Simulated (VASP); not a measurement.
# TiPt (Pm-3m) in VASP: a series of runs, part 2 of 2

VASP 6.6.1.

### Step 3. Single point, PBE (Au replaced by Pt, lengths x 1.000, strained and moved within the space group)

File INCAR:

```
SYSTEM = TiPt
PREC = Accurate ; ENCUT = 520
EDIFF = 1E-7 ; ISMEAR = 0
SIGMA = 0.1 ; LREAL = .False.
LASPH = .True. ; NELM = 100
ALGO = Normal ; ISIF = 2
LWAVE = .False. ; LCHARG = .True.
GGA = PE ; LELF = .True.
LVHAR = .True. ; NBANDS = 18
```

File KPOINTS:

```
Automatic mesh
0
Gamma
  6 6 6
  0 0 0
```

File POSCAR:

```
TiPt
1.0
    3.1896033400      0.0000000000      0.0000000000
    0.0000000000      3.1896033400      0.0000000000
    0.0000000000      0.0000000000      3.1896033400
Ti Pt
1 1
Direct
    0.5000000000      0.5000000000      0.5000000000
    0.0000000000      0.0000000000      0.0000000000
```

Potentials or basis: VASP PAW PBE potentials, release 64 (Ti_sv, Pt).

Run with:

```console
$ cat potpaw_PBE.64/Ti_sv/POTCAR potpaw_PBE.64/Pt/POTCAR > POTCAR
$ mpirun -np 1 vasp_std > vasp.out
```

It took 7.6 s on 1 thread of Intel Xeon Platinum 8488C (Sapphire Rapids), shared host; peak memory 0.14 GiB.

The run converged. Its results:

| Property | Result |
| --- | --- |
| Free energy | -15.5149 eV |
| Pressure | -2.4 GPa |
| Band gap on the k mesh | none (metal or under the smearing width) |

Levels at points of the mesh, in eV from the Fermi level:
```csv
k point,band 9,band 10,band 11,band 12,band 13,band 14
"(0.00, 0.00, 0.00)",-3.03,-3.03,0.59,0.59,2.16,2.16
"(0.50, 0.00, 0.00)",-3.43,-2.49,-1.03,-0.80,0.14,0.14
"(0.50, 0.50, 0.00)",-1.56,-0.92,0.00,0.00,0.98,2.10
"(0.50, 0.50, 0.50)",-1.96,-1.96,-1.50,-1.50,2.16,2.16
```

Spin-orbit coupling is left out, which matters for the levels of Pt.

### Step 4. Single point, LDA (functional LDA, strained and moved within the space group)

File INCAR:

```
SYSTEM = TiAu
PREC = Accurate ; ENCUT = 520
EDIFF = 1E-7 ; ISMEAR = 0
SIGMA = 0.1 ; LREAL = .FALSE.
LASPH = .TRUE. ; NELM = 100
ALGO = Normal ; ISIF = 2
LWAVE = .FALSE. ; LCHARG = .FALSE.
GGA = CA ; NBANDS = 18
```

File KPOINTS:

```
Automatic mesh
0
G
  14 14 14
  0 0 0
```

File POSCAR:

```
TiAu
1.0
    3.3315753600      0.0000000000      0.0000000000
    0.0000000000      3.3315753600      0.0000000000
    0.0000000000      0.0000000000      3.3315753600
Ti Au
1 1
Direct
    0.5000000000      0.5000000000      0.5000000000
    0.0000000000      0.0000000000      0.0000000000
```

Potentials or basis: VASP PAW LDA potentials, release 64 (Ti_sv, Au).

Run with:

```console
$ cat potpaw_LDA.64/Ti_sv/POTCAR potpaw_LDA.64/Au/POTCAR > POTCAR
$ mpirun -np 1 vasp_std > vasp.out
```

OUTCAR:

```text
SYSTEM = TiAu
   PREC = Accurate
   ENCUT = 520
   EDIFF = 1E-7
   ISMEAR = 0
   LREAL = .FALSE.
   LASPH = .TRUE.
   NELM = 100
   ISIF = 2
   GGA = CA

 ion  position               nearest neighbor table
   1  0.500  0.500  0.500-   2 2.89   2 2.89   2 2.89   2 2.89   2 2.89   2 2.89   2 2.89   2 2.89

   2  0.000  0.000  0.000-   1 2.89   1 2.89   1 2.89   1 2.89   1 2.89   1 2.89   1 2.89   1 2.89

  LATTYP: Found a simple cubic cell.
 ALAT       =     3.3315753600

  Lattice vectors:

 A1 = (   3.3315753600,   0.0000000000,   0.0000000000)
 A2 = (   0.0000000000,   3.3315753600,   0.0000000000)
 A3 = (   0.0000000000,   0.0000000000,   3.3315753600)

Analysis of symmetry for initial positions (statically):
=====================================================================
 Subroutine PRICEL returns:
 Original cell was already a primitive cell.

 Routine SETGRP: Setting up the symmetry group for a
 simple cubic supercell.

 Subroutine GETGRP returns: Found 48 space group operations
 (whereof 48 operations were pure point group operations)
 out of a pool of 48 trial point group operations.

The static configuration has the point symmetry O_h .

[... 160 lines left out ...]
  energy without entropy =      -13.40077414  energy(sigma->0) =      -13.41101533

 E-fermi :   8.1652     XC(G=0): -12.0104

 val. band max:        8.1650002154   @ k =   0.2857   0.1429   0.1429
 cond. band min:       8.1699859122   @ k =   0.2857   0.2143   0.2143
 fundamental gap:      0.0049856968
 Fermi energy:         8.1651840861

 k-point     1 :       0.0000    0.0000    0.0000
  band No.  band energies     occupation
      1     -48.7293      2.00000
      2     -25.2890      2.00000
      3     -25.2890      2.00000
      4     -25.2890      2.00000
      5       0.0000      2.00000
      6       2.4127      2.00000
[... 481 lines left out ...]
      5       2.0330      2.00000
      6       2.9042      2.00000
[... 10 lines left out ...]
     17      14.7770      0.00000
     18      19.0367      0.00000

 [... further k-points ...]

------------------------ aborting loop because EDIFF is reached ----------------------------------------

  FORCE on cell =-STRESS in cart. coord.  units (eV):
  Direction    XX          YY          ZZ          XY          YZ          ZX
  --------------------------------------------------------------------------------------
  -------------------------------------------------------------------------------------
  Total       -3.7711424     -3.7711424     -3.7711424     -0.0000000      0.0000000     -0.0000000
  in kB     -163.3934319   -163.3934319   -163.3934319     -0.0000000      0.0000000     -0.0000000
  external PRESSURE =    -163.3934319 kB  Pullay stress =       0.0000000 kB

 VOLUME and BASIS-vectors are now :
 -----------------------------------------------------------------------------
  energy-cutoff  :      520.00
  volume of cell :       36.98
      direct lattice vectors                 reciprocal lattice vectors
     3.331575360  0.000000000  0.000000000     0.300158301  0.000000000  0.000000000
     0.000000000  3.331575360  0.000000000     0.000000000  0.300158301  0.000000000
     0.000000000  0.000000000  3.331575360     0.000000000  0.000000000  0.300158301

 POSITION                                       TOTAL-FORCE (eV/Angst)
 -----------------------------------------------------------------------------------
      1.66579      1.66579      1.66579         0.000000      0.000000      0.000000
      0.00000      0.00000      0.00000         0.000000      0.000000      0.000000
 -----------------------------------------------------------------------------------
    total drift:                                0.000000      0.000000      0.000000

  FREE ENERGIE OF THE ION-ELECTRON SYSTEM (eV)
  ---------------------------------------------------
  free  energy   TOTEN  =       -13.4212565263 eV

  energy  without entropy=      -13.4007741353  energy(sigma->0) =      -13.41101533
```

OSZICAR:

```text
N       E                     dE             d eps       ncg     rms          rms(c)
DAV:   1     0.202206624403E+03    0.20221E+03   -0.11729E+04  4336   0.139E+03
DAV:   2    -0.160426547155E+00   -0.20237E+03   -0.19675E+03  4478   0.372E+02
DAV:   3    -0.149733832679E+02   -0.14813E+02   -0.14615E+02  6694   0.902E+01
DAV:   4    -0.155898788816E+02   -0.61650E+00   -0.61234E+00  5386   0.151E+01
DAV:   5    -0.156057864947E+02   -0.15908E-01   -0.15904E-01  5208   0.233E+00    0.103E+01
DAV:   6    -0.136396440323E+02    0.19661E+01   -0.87542E+00  4610   0.269E+01    0.370E+00
DAV:   7    -0.135060809562E+02    0.13356E+00   -0.19203E+00  4594   0.130E+01    0.338E+00
DAV:   8    -0.134274605255E+02    0.78620E-01   -0.30908E-01  4760   0.466E+00    0.151E+00
DAV:   9    -0.134216736037E+02    0.57869E-02   -0.26456E-02  4952   0.188E+00    0.172E-01
DAV:  10    -0.134212509459E+02    0.42266E-03   -0.31879E-03  4880   0.481E-01    0.734E-02
DAV:  11    -0.134212719155E+02   -0.20970E-04   -0.47694E-04  4992   0.172E-01    0.326E-02
DAV:  12    -0.134212572885E+02    0.14627E-04   -0.55980E-05  5008   0.849E-02    0.153E-02
DAV:  13    -0.134212570123E+02    0.27619E-06   -0.68786E-06  4532   0.244E-02    0.997E-03
DAV:  14    -0.134212565267E+02    0.48568E-06   -0.37203E-06  4734   0.171E-02    0.110E-03
DAV:  15    -0.134212565263E+02    0.31696E-09   -0.34762E-08  2642   0.191E-03
   1 F= -.13421257E+02 E0= -.13411015E+02  d E =-.204824E-01
```

It took 55 s on 1 thread of Intel Xeon Platinum 8488C (Sapphire Rapids), shared host; peak memory 0.2 GiB.

Results:

* Free energy: -13.4213 eV
* Pressure: -16.3 GPa
* Band gap on the k mesh: none (metal or under the smearing width)

Caveat: so large a pressure means that the cell lies far from this level's equilibrium, or that cutoff or potentials fall short.

### Step 5. Single point, PBE (strained and moved within a subgroup)

File INCAR:

```
  PREC = Accurate
  ENCUT = 520
  EDIFF = 1E-7
  ISMEAR = 0
  SIGMA = 0.1
  LREAL = F
  LASPH = T
  NELM = 100
  ALGO = Fast
  ISIF = 2
  LWAVE = F
  LCHARG = F
  GGA = PE
  NBANDS = 18
```

File KPOINTS:

```
regular mesh
0
Gamma
  12 12 12
```

File POSCAR:

```
TiAu
1.0
    3.1581371600     -0.0100223200      0.0024730400
   -0.0100223200      3.1581371600      0.0024730400
    0.0024730400      0.0024730400      3.1093271600
Ti Au
1 1
Direct
    0.5041643797      0.5041643797      0.4825269673
   -0.0041643797     -0.0041643797      0.0174730327
```

Potentials or basis: VASP PAW PBE potentials, release 64 (Ti_sv, Au).

Run with:

```console
$ cat potpaw_PBE.64/Ti_sv/POTCAR potpaw_PBE.64/Au/POTCAR > POTCAR
$ mpirun -np 1 vasp_std > vasp.out
```

Run time: 4.5 min. Hardware: 1 thread of Intel Xeon Platinum 8488C (Sapphire Rapids), shared host; peak memory 0.38 GiB.

The run converged. Its results:

```yaml
Free_energy: -11.4432 eV
Pressure: 21.4 GPa
Largest_force: 0.588 eV/Å
Band_gap_on_the_k_mesh: none (metal or under the smearing width)
```

Forces on the atoms (eV/Å):
```
Ti  -0.151 -0.151  0.547
Au   0.151  0.151 -0.547
```

Stress tensor (GPa, compression positive):
```
21.63  0.56 -0.36
 0.56 21.63 -0.36
-0.36 -0.36 20.90
```

Levels at points of the mesh, in eV from the Fermi level:
| k point | band 8 | band 9 | band 10 | band 11 | band 12 | band 13 | band 14 | band 15 | band 16 | band 17 |
| --- | --- | --- | --- | --- | --- | --- | --- | --- | --- | --- |
| (0.00, 0.00, 0.00) | -4.85 | -4.75 | -4.71 | 0.20 | 0.37 | 2.22 | 2.23 | 2.26 | 7.05 | 7.06 |
| (0.50, 0.00, 0.00) | -5.18 | -4.43 | -4.26 | -2.53 | -0.97 | 0.20 | 0.37 | 1.65 | 2.89 | 13.62 |
| (0.50, 0.50, 0.00) | -5.64 | -3.61 | -2.30 | -0.51 | -0.42 | 0.70 | 2.20 | 2.23 | 2.38 | 5.72 |
| (0.00, 0.00, 0.50) | -5.24 | -4.49 | -4.20 | -2.30 | -0.97 | 0.17 | 0.19 | 1.56 | 3.13 | 13.71 |
| (0.50, 0.00, 0.50) | -5.77 | -3.55 | -2.09 | -0.38 | -0.36 | 0.92 | 2.25 | 2.26 | 2.47 | 5.80 |
| (0.50, 0.50, 0.50) | -3.55 | -3.47 | -2.25 | -2.24 | -2.22 | 2.46 | 2.56 | 2.86 | 7.89 | 7.91 |

Caveat: so large a pressure means that the cell lies far from this level's equilibrium, or that cutoff or potentials fall short.

### Step 6. Summary

```csv
level,potentials or basis,cell,k mesh,gap on the mesh (eV),pressure (GPa)
PBE,"VASP PAW PBE potentials, release 64 (Ti_sv, Pt)","Au replaced by Pt, lengths x 1.000, strained and moved within the space group",14 × 14 × 14,none,-1.9
PBE,"VASP PAW PBE potentials, release 64 (Ti_sv, Pt)","Au replaced by Pt, lengths x 1.000, strained and moved within the space group",6 × 6 × 6,none,-2.4
LDA,"VASP PAW LDA potentials, release 64 (Ti_sv, Au)","functional LDA, strained and moved within the space group",14 × 14 × 14,none,-16.3
PBE,"VASP PAW PBE potentials, release 64 (Ti_sv, Au)",strained and moved within a subgroup,12 × 12 × 12,none,21.4
```

Alike in all rows: task single point; no spin polarisation; cutoff (eV) 520; smearing gaussian 0.1 eV.

Caveats: so large a pressure means that the cell lies far from this level's equilibrium, or that cutoff or potentials fall short (some runs).

Total energies depend on the potentials used, so only differences within one code and one set of settings carry meaning.
